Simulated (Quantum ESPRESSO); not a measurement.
# MgSe (F-43m) in Quantum ESPRESSO: notebook

Aim: see how the results for MgSe move with the level of theory and the settings. Levels: PBEsol+D4, PBEsol+rVV10. Tasks: relaxation of cell and atoms.

All numbers are computed with Quantum ESPRESSO 7.5; they aren't measurements. Logs are shortened: lines on timing, memory, paths and dates and some standing lists are left out, and cuts for length are marked.

**1. The structure**

It takes space group F-43m (No. 216, cubic). The conventional cell has a = 5.938 Å, b = 5.938 Å, c = 5.938 Å, α = 90.00°, β = 90.00°, γ = 90.00°. Se (site symmetry -43m) has 4 Mg at 2.57 Å as nearest neighbours. Mg (site symmetry -43m) is surrounded by 4 Se at 2.57 Å.

The cell comes from a database or a generator and needn't be the stable form of this composition.

**2. Relaxation of cell and atoms, PBEsol+D4**

Contents of run.py:

```python
import numpy as np
from ase.calculators.espresso import Espresso, EspressoProfile
from ase.io import read

atoms = read('MgSe.cif')

input_data = {
    'control': {'calculation': 'scf', 'prefix': 'pwscf', 'outdir': './tmp', 'tprnfor': True, 'tstress': True, 'disk_io': 'low'},
    'system': {'ecutwfc': 86.0, 'nbnd': 20, 'input_dft': 'pbesol', 'occupations': 'smearing', 'smearing': 'fd', 'degauss': 0.00367493},
    'electrons': {'conv_thr': 4e-10, 'electron_maxstep': 120, 'mixing_beta': 0.5},
}
pseudopotentials = {'Se': 'Se.upf', 'Mg': 'Mg.upf'}
profile = EspressoProfile(command='mpirun -n 2 pw.x -nk 2', pseudo_dir='pseudo')
dft = Espresso(profile=profile, input_data=input_data, pseudopotentials=pseudopotentials, kpts=(8, 8, 8), koffset=(0, 0, 0))
from ase.calculators.mixing import SumCalculator
from dftd4.ase import DFTD4
d4 = DFTD4(method='pbesol')
atoms.calc = SumCalculator([dft, d4])

from ase.optimize import BFGS
from ase.filters import FrechetCellFilter
done = BFGS(FrechetCellFilter(atoms), trajectory='opt.traj').run(fmax=0.02, steps=30)
print('converged', done)
print('cell (A)', np.round(atoms.cell.cellpar(), 5))
print(f'energy {atoms.get_potential_energy():.8f} eV')
print('forces (eV/A)')
print(np.round(atoms.get_forces(), 6))
print('stress (eV/A^3, Voigt)')
print(np.round(atoms.get_stress(), 8))
print(f'Fermi level {dft.get_fermi_level():.4f} eV')
print(f'D4 part {d4.get_potential_energy(atoms):.8f} eV')
atoms.write('final.traj')
```

Contents of MgSe.cif:

```cif
data_MgSe
_cell_length_a 4.19869781
_cell_length_b 4.19869781
_cell_length_c 4.19869781
_cell_angle_alpha 60.00000000
_cell_angle_beta 60.00000000
_cell_angle_gamma 60.00000000
_space_group_name_H-M_alt 'P1'
_space_group_name_Hall 'P 1'
_space_group_IT_number 1
loop_
_space_group_symop_operation_xyz
'x,y,z'
loop_
_atom_site_label
_atom_site_type_symbol
_atom_site_symmetry_multiplicity
_atom_site_Wyckoff_symbol
_atom_site_fract_x
_atom_site_fract_y
_atom_site_fract_z
_atom_site_occupancy
Se1 Se 1 a 0.7500000000 0.7500000000 0.7500000000 1
Mg1 Mg 1 a 0.0000000000 0.0000000000 0.0000000000 1
```

Potentials or basis: PseudoDojo 0.4.1 SR PBE standard.

The run is started by

```sh
OMP_NUM_THREADS=1 python run.py
```

The program printed:

```text
Step          Energy          fmax
BFGS:    0    -4907.972764        0.136850
BFGS:    1    -4907.973485        0.114412
BFGS:    2    -4907.975093        0.002469
converged True
cell (A) [ 4.17374  4.17374  4.17374 59.99999 59.99999 59.99999]
energy -4907.97509283 eV
forces (eV/A)
[[ 0.e+00  0.e+00 -1.e-06]
 [-0.e+00 -0.e+00  1.e-06]]
stress (eV/A^3, Voigt)
[-9.605e-05 -9.600e-05 -9.599e-05 -2.000e-08 -3.000e-08 -4.000e-08]
Fermi level 6.0816 eV
D4 part -0.27917369 eV
```

espresso.pwi:

```text
&CONTROL
   calculation      = 'scf'
   tstress          = .true.
   tprnfor          = .true.
   outdir           = './tmp'
   prefix           = 'pwscf'
   disk_io          = 'low'
   pseudo_dir       = 'pseudo'
/
&SYSTEM
   nbnd             = 20
   ecutwfc          = 86.0
   occupations      = 'smearing'
   degauss          = 0.00367493
   smearing         = 'fd'
   input_dft        = 'pbesol'
   ntyp             = 2
   nat              = 2
   ibrav            = 0
/
&ELECTRONS
   electron_maxstep = 120
   conv_thr         = 4e-10
   mixing_beta      = 0.5
/
&IONS
/
&CELL
/
&FCP
/
&RISM
/
ATOMIC_SPECIES
Se 78.971 Se.upf
Mg 24.305 Mg.upf

K_POINTS automatic
8 8 8  0 0 0

CELL_PARAMETERS angstrom
4.17374101450063 0.00000022034904 0.00000015581030
2.08687069807818 3.61456563720007 0.00000015581031
2.08687069807818 1.20485535929939 3.40784511215184

ATOMIC_POSITIONS angstrom
Se 6.2606118221 3.6145659208 2.5558840998  
Mg -0.0000000141 -0.0000000081 -0.0000000320
```

espresso.pwo:

```text
This program is part of the open-source Quantum ESPRESSO suite
     for quantum simulation of materials; please cite
         "P. Giannozzi et al., J. Phys.:Condens. Matter 21 395502 (2009);
         "P. Giannozzi et al., J. Phys.:Condens. Matter 29 465901 (2017);
         "P. Giannozzi et al., J. Chem. Phys. 152 154105 (2020);
     in publications or presentations arising from this work. More details at

Warning: card &CELL ignored
Warning: card &FCP ignored
Warning: card &RISM ignored

     IMPORTANT: XC functional enforced from input :
     Exchange-correlation= PBESOL
                           (   1   4  10   8   0   0   0)
     Any further DFT definition will be discarded
     Please, verify this is what you really want

     Message from routine setup:
[... 7 lines left out ...]
     --------------------
     sticks:   dense  smooth     PW     G-vecs:    dense   smooth      PW
     Sum        1483    1483    433                37461    37461    5817

     Using Slab Decomposition

     bravais-lattice index     =            0
     lattice parameter (alat)  =       7.8872  a.u.
     unit-cell volume          =     346.9429 (a.u.)^3
     number of atoms/cell      =            2
     number of atomic types    =            2
     number of electrons       =        26.00
     number of Kohn-Sham states=           20
     kinetic-energy cutoff     =      86.0000  Ry
     charge density cutoff     =     344.0000  Ry
     scf convergence threshold =      4.0E-10
     mixing beta               =       0.5000
     number of iterations used =            8  plain     mixing
     Exchange-correlation= PBESOL
                           (   1   4  10   8   0   0   0)

     celldm(1)=   7.887227  celldm(2)=   0.000000  celldm(3)=   0.000000
     celldm(4)=   0.000000  celldm(5)=   0.000000  celldm(6)=   0.000000

     crystal axes: (cart. coord. in units of alat)
               a(1) = (   1.000000   0.000000   0.000000 )
               a(2) = (   0.500000   0.866025   0.000000 )
               a(3) = (   0.500000   0.288675   0.816497 )

     reciprocal axes: (cart. coord. in units 2 pi/alat)
               b(1) = (  1.000000 -0.577350 -0.408248 )
               b(2) = ( -0.000000  1.154701 -0.408248 )
               b(3) = ( -0.000000 -0.000000  1.224745 )

     PseudoPot. # 1 for Se read from file:
     Se.upf
     Pseudo is Norm-conserving + core correction, Zval = 16.0
     Generated using ONCVPSP code by D. R. Hamann
     Using radial grid of 1214 points,  6 beta functions with:
                l(1) =   0
                l(2) =   0
                l(3) =   1
                l(4) =   1
                l(5) =   2
                l(6) =   2

     PseudoPot. # 2 for Mg read from file:
     Mg.upf
     Pseudo is Norm-conserving, Zval = 10.0
     Generated using ONCVPSP code by D. R. Hamann
     Using radial grid of 1510 points,  4 beta functions with:
                l(1) =   0
                l(2) =   0
                l(3) =   1
                l(4) =   1

     atomic species   valence    mass     pseudopotential
     Se               16.00    78.97100     Se( 1.00)
     Mg               10.00    24.30500     Mg( 1.00)

      6 Sym. Ops. (no inversion) found

   Cartesian axes

     site n.     atom                  positions (alat units)
         1        Se     tau(   1) = (   1.5000001   0.8660254   0.6123725  )
         2        Mg     tau(   2) = (  -0.0000000  -0.0000000  -0.0000000  )

     number of k points=    65  Fermi-Dirac smearing, width (Ry)=  0.0037
                       cart. coord. in units 2pi/alat
        k(    1) = (   0.0000000   0.0000000   0.0000000), wk =   0.0039062
        k(    2) = (  -0.0000000  -0.0000000   0.1530931), wk =   0.0078125
        k(    3) = (  -0.0000000  -0.0000000   0.3061862), wk =   0.0078125
        k(    4) = (  -0.0000000  -0.0000000   0.4592794), wk =   0.0078125
        k(    5) = (   0.0000000   0.0000000  -0.6123725), wk =   0.0039062
        k(    6) = (  -0.0000000   0.1443376  -0.0510310), wk =   0.0234375
[... 57 lines left out ...]
        k(   64) = (   0.2500001  -0.5773503  -0.5613414), wk =   0.0468750
        k(   65) = (   0.2500000  -0.5773503  -0.4082483), wk =   0.0234375

     Dense  grid:    37461 G-vectors     FFT dimensions: (  48,  48,  48)

     Initial potential from superposition of free atoms

     starting charge      25.9991, renormalised to      26.0000
     Starting wfcs are   14 randomized atomic wfcs +    6 random wfcs

     Self-consistent Calculation

     iteration #  1     ecut=    86.00 Ry     beta= 0.50
     Davidson diagonalization with overlap
     ethr =  1.00E-02,  avg # of iterations =  6.9

     Threshold (ethr) on eigenvalues was too large:
     Diagonalizing with lowered threshold

     Davidson diagonalization with overlap
     ethr =  3.27E-04,  avg # of iterations =  1.9

     total energy              =    -360.69581043 Ry
     estimated scf accuracy    <       0.08505735 Ry

     iteration #  2     ecut=    86.00 Ry     beta= 0.50
     Davidson diagonalization with overlap
     ethr =  3.27E-04,  avg # of iterations =  2.1
[... 43 lines left out ...]
     total energy              =    -360.70902850 Ry
     estimated scf accuracy    <          6.7E-10 Ry

     iteration #  9     ecut=    86.00 Ry     beta= 0.50
     Davidson diagonalization with overlap
     ethr =  2.57E-12,  avg # of iterations =  2.0

     End of self-consistent calculation

          k = 0.0000 0.0000 0.0000 (  4645 PWs)   bands (ev):

   -69.5862 -40.8801 -40.8801 -40.8801 -40.8735 -40.8735 -36.2801 -36.2801
   -36.2801  -7.1993   4.5163   4.5163   4.5163   7.1075  11.6638  11.6638
    11.6638  14.8936  14.8936  16.2251

          k =-0.0000-0.0000 0.1531 (  4684 PWs)   bands (ev):

   -69.5861 -40.8801 -40.8801 -40.8800 -40.8735 -40.8735 -36.2804 -36.2802
   -36.2802  -7.1224   3.7116   4.4543   4.4543   7.8700  11.4910  11.8429
    11.8429  14.3115  14.3115  16.1557

          k =-0.0000-0.0000 0.3062 (  4693 PWs)   bands (ev):

   -69.5861 -40.8800 -40.8800 -40.8799 -40.8735 -40.8735 -36.2812 -36.2803
   -36.2803  -6.9246   2.4736   4.3155   4.3155   8.6797  11.6957  11.9152
    11.9152  14.2914  14.2914  15.3398

          k =-0.0000-0.0000 0.4593 (  4684 PWs)   bands (ev):

   -69.5861 -40.8799 -40.8799 -40.8797 -40.8735 -40.8735 -36.2819 -36.2804
   -36.2804  -6.7060   1.5451   4.1897   4.1897   8.7735  11.5998  11.5998
    12.4038  15.3921  15.5765  15.5765

          k = 0.0000 0.0000-0.6124 (  4664 PWs)   bands (ev):

   -69.5861 -40.8799 -40.8799 -40.8797 -40.8735 -40.8735 -36.2822 -36.2805
   -36.2805  -6.6080   1.2005   4.1409   4.1409   8.7261  11.4410  11.4410
    12.6213  16.1130  17.4675  17.4676
[... 181 lines left out ...]
          k = 0.1250 0.2165-0.0000 (  4683 PWs)   bands (ev):

   -69.5861 -40.8800 -40.8800 -40.8800 -40.8735 -40.8735 -36.2808 -36.2804
   -36.2802  -7.0048   3.0429   4.0664   4.4542   8.6747  11.2213  12.0128
    12.0348  13.3926  14.6511  16.9928

          k = 0.1250 0.2165 0.3062 (  4687 PWs)   bands (ev):

   -69.5861 -40.8800 -40.8799 -40.8798 -40.8736 -40.8735 -36.2814 -36.2807
   -36.2805  -6.7719   2.2543   3.5708   4.0835   9.5912  10.6285  11.4392
    12.9787  13.6255  16.2334  17.8331

          k = 0.1250 0.2165-0.7655 (  4669 PWs)   bands (ev):

   -69.5861 -40.8799 -40.8799 -40.8797 -40.8736 -40.8735 -36.2818 -36.2809
   -36.2806  -6.5909   1.7541   3.1906   3.8882   9.8553  10.5533  11.7756
    12.9171  14.6976  16.8278  17.7611
[... 13 lines left out ...]
          k = 0.1250 0.3608-0.0510 (  4679 PWs)   bands (ev):

   -69.5861 -40.8800 -40.8799 -40.8798 -40.8735 -40.8735 -36.2814 -36.2806
   -36.2804  -6.7975   2.1265   3.7343   4.3127   9.3551  11.2424  11.8409
    12.0220  13.6709  15.7474  16.5586

          k = 0.1250 0.3608 0.1021 (  4687 PWs)   bands (ev):

   -69.5861 -40.8800 -40.8799 -40.8798 -40.8736 -40.8735 -36.2814 -36.2807
   -36.2805  -6.7719   2.2543   3.5708   4.0835   9.5912  10.6285  11.4392
    12.9787  13.6255  16.2334  17.8327

          k = 0.1250 0.3608 0.2552 (  4681 PWs)   bands (ev):

   -69.5861 -40.8799 -40.8799 -40.8798 -40.8736 -40.8735 -36.2816 -36.2807
   -36.2807  -6.6599   2.0173   3.5489   3.7187   8.9662  10.2436  12.2084
    13.5125  14.6120  16.8102  18.1535

          k = 0.1250 0.3608-0.8165 (  4659 PWs)   bands (ev):

   -69.5861 -40.8799 -40.8798 -40.8797 -40.8736 -40.8735 -36.2819 -36.2809
   -36.2808  -6.5214   1.7936   3.1647   3.4971   8.9228  10.3248  12.3054
    14.4684  14.9565  17.2909  18.5605
[... 121 lines left out ...]
          k = 0.2500-0.5774-0.4082 (  4660 PWs)   bands (ev):

   -69.5861 -40.8798 -40.8798 -40.8796 -40.8736 -40.8735 -36.2820 -36.2812
   -36.2808  -6.4274   1.8071   2.5018   3.6070   8.7180  10.9071  13.6595
    14.0070  14.2757  15.9806  19.6867

     the Fermi energy is     6.0816 ev

!    total energy              =    -360.70902850 Ry
     estimated scf accuracy    <          2.7E-12 Ry
     smearing contrib. (-TS)   =      -0.00000000 Ry
     internal energy E=F+TS    =    -360.70902850 Ry

     The total energy is F=E-TS. E is the sum of the following terms:
     one-electron contribution =    -253.95621447 Ry
     hartree contribution      =     126.17359063 Ry
     xc contribution           =     -63.58871748 Ry
     ewald contribution        =    -169.33768717 Ry

     convergence has been achieved in   9 iterations

     Forces acting on atoms (cartesian axes, Ry/au):

     atom    1 type  1   force =     0.00000000    0.00000000   -0.00000006
     atom    2 type  2   force =    -0.00000000   -0.00000000    0.00000006

     Total force =     0.000000     Total SCF correction =     0.000000
     SCF correction compared to forces is large: reduce conv_thr to get better values

     Computing stress (Cartesian axis) and pressure

          total   stress  (Ry/bohr**3)                   (kbar)     P=        8.38
   0.00005699  -0.00000000  -0.00000000            8.38       -0.00       -0.00
  -0.00000000   0.00005699  -0.00000000           -0.00        8.38       -0.00
  -0.00000000  -0.00000000   0.00005699           -0.00       -0.00        8.38

=------------------------------------------------------------------------------=
   JOB DONE.
=------------------------------------------------------------------------------=
```

Wall time 5 min (2 MPI ranks of AMD EPYC (Zen 3), shared host); peak memory 0.26 GiB.

Results:

- Free energy: -4907.9755 eV
- Relaxed volume: 25.71 Å³/atom
- Relaxed cell: a = 4.174 Å, b = 4.174 Å, c = 4.174 Å, α = 60.00°, β = 60.00°, γ = 60.00°
- Space group after relaxing (to 0.05 Å): F-43m (No. 216)
- Energy gained by relaxing: 1.2 meV/atom
- Ionic steps: 3
- Pressure after relaxing: 0.0 GPa
- Band gap on the k mesh: 2.59 eV, direct
- Dispersion energy per atom: -0.140 eV

Step by step:
```
step  energy change (eV)  largest force (eV/Å)  pressure (GPa)  volume (Å³)
   1              0.0000                0.0000           -0.84        52.34
   2             -0.0007                0.0000           -0.70        52.19
   3             -0.0023                0.0000            0.02        51.41
```

Final structure:
```yaml
crystal:
  lattice:
    - [4.17374, 0.00000, 0.00000]
    - [2.08687, 3.61457, 0.00000]
    - [2.08687, 1.20486, 3.40785]
  atoms:
    - { symbol: Se, position: [0.75000, 0.75000, 0.75000] }
    - { symbol: Mg, position: [0.00000, 0.00000, 0.00000] }
```

Caveat: the potentials were made for another functional, which shifts forces and pressure.

**3. Relaxation of cell and atoms, PBEsol+rVV10**

Contents of run.py:

```python
import numpy as np
from ase.calculators.espresso import Espresso, EspressoProfile
from ase.io import read

atoms = read('MgSe.cif')

input_data = {
    'control': {'calculation': 'scf', 'prefix': 'pwscf', 'outdir': './tmp', 'tprnfor': True, 'tstress': True, 'disk_io': 'low'},
    'system': {'ecutwfc': 86.0, 'nbnd': 20, 'input_dft': 'sla+pw+psx+psc+vv10', 'occupations': 'smearing', 'smearing': 'fd', 'degauss': 0.00367493},
    'electrons': {'conv_thr': 4e-10, 'electron_maxstep': 120, 'mixing_beta': 0.5},
}
pseudopotentials = {'Se': 'Se.upf', 'Mg': 'Mg.upf'}
profile = EspressoProfile(command='mpirun -n 2 pw.x -nk 2', pseudo_dir='pseudo')
dft = Espresso(profile=profile, input_data=input_data, pseudopotentials=pseudopotentials, kpts=(8, 8, 8), koffset=(0, 0, 0))
atoms.calc = dft

from ase.optimize import LBFGS
from ase.filters import FrechetCellFilter
done = LBFGS(FrechetCellFilter(atoms), trajectory='opt.traj').run(fmax=0.02, steps=30)
print('converged', done)
print('cell (A)', np.round(atoms.cell.cellpar(), 5))
print(f'energy {atoms.get_potential_energy():.8f} eV')
print('forces (eV/A)')
print(np.round(atoms.get_forces(), 6))
print('stress (eV/A^3, Voigt)')
print(np.round(atoms.get_stress(), 8))
print(f'Fermi level {dft.get_fermi_level():.4f} eV')
```

MgSe.cif is that of step 2.

Potentials or basis: PseudoDojo 0.4.1 SR PBE standard.

The run is started by

```sh
OMP_NUM_THREADS=1 python run.py
```

It took 4.6 min on 2 MPI ranks of AMD EPYC (Zen 3), shared host; peak memory 0.4 GiB.

The run converged. Its results:

| Item | Value |
| --- | --- |
| Free energy | -4904.7776 eV |
| Relaxed volume | 25.50 Å³/atom |
| Relaxed cell | a = 4.163 Å, b = 4.163 Å, c = 4.163 Å, α = 60.00°, β = 60.00°, γ = 60.00° |
| Space group after relaxing (to 0.05 Å) | F-43m (No. 216) |
| Energy gained by relaxing | 2.5 meV/atom |
| Ionic steps | 3 |
| Pressure after relaxing | 0.0 GPa |
| Band gap on the k mesh | 2.48 eV, direct |

The path:
| step | energy change (eV) | largest force (eV/Å) | pressure (GPa) | volume (Å³) |
| --- | --- | --- | --- | --- |
| 1 | 0.0000 | 0.0000 | -1.22 | 52.34 |
| 2 | -0.0015 | 0.0000 | -1.02 | 52.12 |
| 3 | -0.0049 | 0.0000 | 0.03 | 51.00 |

Final structure:
```
CELL_PARAMETERS angstrom
4.16260 0.00000 0.00000
2.08130 3.60492 0.00000
2.08130 1.20164 3.39875
ATOMIC_POSITIONS crystal
Se 0.75000 0.75000 0.75000
Mg 0.00000 0.00000 0.00000
```

Levels at points of the mesh, in eV from the valence-band top:
| k point | band 11 | band 12 | band 13 | band 14 | band 15 | band 16 |
| --- | --- | --- | --- | --- | --- | --- |
| (0.00, 0.00, 0.00) | 0.00 | 0.00 | 0.00 | 2.48 | 7.11 | 7.11 |
| (0.00, 0.00, -0.50) | -3.39 | -0.38 | -0.38 | 4.13 | 6.86 | 6.86 |
| (0.00, -0.50, 0.00) | -3.39 | -0.38 | -0.38 | 4.13 | 6.86 | 6.86 |
| (0.00, -0.50, -0.50) | -3.08 | -1.17 | -1.17 | 3.12 | 4.78 | 10.74 |

Caveat: the potentials were made for another functional, which shifts forces and pressure; rVV10's parameter b was fitted to another functional. As with any semilocal functional, this PBEsol gap is likely too small.
